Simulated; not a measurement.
The system is NbRu.

```
Ru Nb
1.0
     3.18400    0.00000    0.00000
     0.00000    3.18400    0.00000
     0.00000    0.00000    3.18400
Ru Nb
1 1
Cartesian
  1.5920 1.5920 1.5920
  0.0000 0.0000 0.0000
```

Program: an electronic-structure code. Alike in all runs: task band structure; potentials or basis all-electron LAPW, scalar-relativistic; no spin polarisation; cell as given; k mesh 8 × 8 × 8; cutoff (eV) 247; smearing fermi-dirac 0.05 eV; basis error allowed 0.001 eV/atom.

Order these runs on this cell by their pressure, lowest first.
A. level PBEsol
B. level LDA
C. level r2SCAN

B (-14.1 GPa), A (-9.6 GPa), C (-5.2 GPa).

Not every run made on this cell is shown here.

Cost: 3 timed runs behind this (inputs of 2 atoms) needed 18 to 24 s of wall time each, on one thread of Arm Neoverse V2. The hosts were shared, and the program was a development build.
